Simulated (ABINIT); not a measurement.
The system is LiTiTe2.

```
Te Ti Li
1.0
     4.00215    0.00000    0.00000
    -2.00107    3.46596    0.00000
     0.00000    0.00000    6.87855
Te Ti Li
2 1 1
Direct
  0.66667 0.33333 0.76136
  0.33333 0.66667 0.23864
  0.00000 0.00000 0.00000
  0.00000 0.00000 0.50000
```

The cell comes from a database or a generator and needn't be the stable form of this composition.

```yaml
Program: ABINIT 10.8.3 (patched build)
Task: single point
Functional: PBE
Potentials_or_basis: JTH PAW PBE v2.0
Cutoff: 408 eV
k_mesh: 8 × 8 × 4
Occupations: fermi-dirac, width 0.05 eV
Spin: no spin polarisation
```

On this cell: pressure -0.7 GPa; largest force 0.043 eV/Å; band gap on the k mesh none (metal or under the smearing width).

The same run follows on a disturbed copy (atoms moved at random, drawn with an rms of 0.05 Å):

```
Te Ti Li
1.0
     4.00215    0.00000    0.00000
    -2.00107    3.46596    0.00000
     0.00000    0.00000    6.87855
Te Ti Li
2 1 1
Direct
  0.67224 0.34151 0.74551
  0.33523 0.66402 0.23589
  0.99651 0.00031 0.99318
  0.99319 0.00035 0.49589
```

Task: What does the disturbed cell give?

Result: The energy (extrapolated to zero smearing) moves by +4.6 meV/atom; pressure -1.5 GPa; largest force 0.426 eV/Å; band gap on the k mesh none (metal or under the smearing width).

Forces in eV/Å, atoms in the order of the input:
```
Te  -0.051 -0.107  0.409
Te  -0.085  0.061 -0.240
Ti   0.092  0.030 -0.125
Li   0.044  0.015 -0.045
```

Stress tensor (GPa, compression positive):
```
-1.85  0.03 -0.08
 0.03 -1.57  0.25
-0.08  0.25 -1.20
```

Timing: of two timed runs behind this (PBE single point; inputs of 4 atoms), the shorter needed 56 s of wall time and the longer 3.1 min, on one thread of Arm Neoverse V1. Launch command: `abinit run.abi > log 2>&1`. The hosts were shared with other jobs.
